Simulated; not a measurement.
Runs of the program on ZrSeS. It takes space group P3m1 (No. 156, trigonal). Conventional cell: a = 3.750 Å, b = 3.750 Å, c = 6.235 Å, α = 90.00°, β = 90.00°, γ = 120.00°. Zr (site symmetry 3m) has 3 S at 2.57 Å and 3 Se at 2.70 Å as nearest neighbours. Around Se (site symmetry 3m) lie 3 Zr at 2.70 Å. S (site symmetry 3m) has 3 Zr at 2.57 Å as nearest neighbours. The cell comes from a database or a generator and needn't be the stable form of this composition.

```csv
screening (1/Å),gap on the mesh (eV),pressure (GPa),largest force (eV/Å)
0.2,1.46,-0.4,0.19
0.1,(a),(b),0.21
0.6,0.97,0.2,0.08
0.3,1.27,-0.3,0.17
0.4,1.14,-0.1,0.14
```

Alike in all rows: task single point; level HSE06 form with a typed share of exact exchange; potentials or basis built-in PAW; no spin polarisation; cell as given; k mesh 4 × 4 × 3; cutoff (eV) 420; smearing fermi-dirac 0.05 eV; the mesh is coarse, so values aren't converged.

Problem. Estimate the missing entries.

Solution. (a) 1.75; (b) -0.5.

Caveats: all runs use coarse meshes; odd divisions of the mesh miss points on the zone boundary, where band edges often lie, so the gap on the mesh can be too wide; the PAW data sets come from PBE, with cores solved anew for the run's functional, which leaves a small shift of forces and pressure; the thresholds are loose for stress.

A k mesh can miss the band edges, and the runs leave out spin-orbit coupling on Se, Zr.

Run times: 5 timed runs behind this (inputs of 3 atoms) took 18 to 20 s of wall time each (median 19 s), on 2 threads of Intel Xeon 6975P-C (Granite Rapids). Launch command: `dft run input.yaml --threads 2 --pin off --max-ram 5632MiB --backend cpu --events-out ev --progress --plain --runs-dir out`. The hosts were shared with other jobs. The program was a development build.
